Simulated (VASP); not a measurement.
**MoPd under changes of volume**

One of the cells (14.800 Å³/atom); the others are scaled copies at fixed shape and fractional positions:

```xyz
2
Lattice="1.3665 0.7889 4.5761 -1.3665 0.7889 4.5761 0.0000 -1.5779 4.5761" Properties=species:S:1:pos:R:3 pbc="T T T"
Pd    0.0000    0.0000    6.8642
Mo   -1.3665   -0.7889    9.1522
```

The cell comes from a database or a generator and needn't be the stable form of this composition.

| Item | Value |
| --- | --- |
| Program | VASP 6.6.1 |
| Functional | PBEsol |
| Potentials or basis | VASP PAW PBE potentials, release 64 (Pd, Mo_sv) |
| Cutoff | 520 eV |
| k mesh | 10 × 10 × 10 |
| Occupations | fermi-dirac, width 0.05 eV |
| Spin | no spin polarisation |

```tsv
volume (Å³/atom)	energy over the lowest point (meV/atom)	pressure (GPa)
14.208	?	?
14.504	4.81	5.3
14.800	0.00	0.0
15.096	4.43	-4.7
15.392	17.09	-8.9
```

What does the run at 14.208 Å³/atom give?

Energy over the lowest point 20.00 meV/atom; pressure 11.2 GPa.

Worked out: A Birch-Murnaghan fit of order 2 (a polynomial in V^(-2/3)) to the other rows has its minimum at 14.80 Å³/atom with B0 = V·E''(V) = 248 GPa at fixed shape and positions, which overstates the stiffness. It gives 19.72 meV/atom at 14.208 Å³/atom, against the run's 20.00, and -dE/dV = 11.0 GPa, against 11.2.

Energies are extrapolated to zero smearing.

Caveats: the PAW data sets were made with another functional, which shifts forces and pressure a little.

Run times: 4 timed runs behind this (PBEsol equation of state; inputs of 2 atoms) took 33 s of wall time each, on one MPI rank of Intel Xeon 6975P-C (Granite Rapids). Launch command: `mpirun -np 1 vasp_std > vasp.out`. The hosts were shared with other jobs.
